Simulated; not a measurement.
The cell is a 10-atom cell of Al2O3 (R-3) from a materials database; cell and atoms were relaxed with r2SCAN. The symmetry is R-3 (No. 148, trigonal); a = 4.802 Å, c = 13.405 Å in the conventional setting, 8.92 Å³ an atom. Al is surrounded by 6 O at 1.91 Å; Al is surrounded by 6 O at 1.92 Å; Al is surrounded by 6 O at 1.83–2.00 Å; O is surrounded by 4 Al at 1.83–2.00 Å.

```xyz
10
Lattice="2.4009 1.3861 4.4682 -2.4009 1.3861 4.4682 0.0000 -2.7723 4.4682" Properties=species:S:1:pos:R:3 pbc="T T T"
Al    0.0000    0.0000    0.0000
Al    0.0000    0.0000    6.7023
Al    0.0000    0.0000    9.2927
Al    0.0000    0.0000    4.1118
O     0.6928   -1.2991    5.4715
O     1.4715   -0.0496    7.9331
O    -0.7787   -1.2496    7.9331
O     0.7787    1.2496    5.4715
O    -1.4715    0.0496    5.4715
O    -0.6928    1.2991    7.9331
```

The questions ask for values computed with an electronic-structure code on this geometry. Spin-unpolarised throughout; all numbers are computed.

Question: Is there a gap with r2SCAN, and of what kind?

Answer: r2SCAN gives an indirect gap of 6.89 eV, from k = (0.109, 0.208, 1/6) to Γ; the least direct gap is 6.92 eV at Γ.

Question: Estimate the gap with HSE06 on 4×4×4.

Answer: HSE06 gives an indirect gap of 7.88 eV, from k = (0.109, 0.208, 1/6) to Γ; the least direct gap is 7.91 eV at Γ. The gap differs by +0.99 eV from r2SCAN's.

Question: Estimate the gap with PBE0 on 4×4×4.

Answer: PBE0 gives an indirect gap of 8.63 eV, from k = (0.109, 0.208, 1/6) to Γ; the least direct gap is 8.66 eV at Γ. The gap differs by +1.74 eV from r2SCAN's.

Question: Relaxed again with PBEsol, is the cell stable at the zone centre, and where do its optical modes lie?

Answer: All optical modes at Γ are real, from 275 to 725 cm⁻¹ without the longitudinal term; this says nothing of other wave vectors. With the long-range field the highest mode reaches 871 cm⁻¹.

Question: What do these levels agree on?

Answer: Direct and least gap lie within 0.04 eV at some levels, so the kind of gap isn't settled.

Where an edge lies off the special points, it is a point of the mesh or the k point where a search put PBE's edge or least direct gap, reused for the other functionals, whose own edges may lie a little apart.

Coordinates of k points refer to the reciprocal vectors of the primitive cell of the runs.

The meshes of the hybrids are coarse, so their gaps aren't converged to the digits shown.

PBE's own run along the path (6.03 eV) came before the search for the edges and missed one, so it isn't listed.

Cost: 8 timed runs behind this needed 3.5 s to 1.8 min of wall time each (median 21 s), on 4 threads of Arm Neoverse V2. Among them: PBE band structure (10 atoms), 3.5 s; r2SCAN single point (10 atoms), 6.4 s; PBE relaxation (10 atoms), 17 s; r2SCAN relaxation (10 atoms), 25 s; HSE06 single point (10 atoms), 65 s; PBEsol phonon run, 1.8 min. Launch command: `dft run input.yaml --threads 4 --pin off --max-ram 6451MiB --backend cpu --events-out ev --progress --plain --runs-dir out`. Each time covers all that its run computed. The hosts were shared, and the program was a development build.
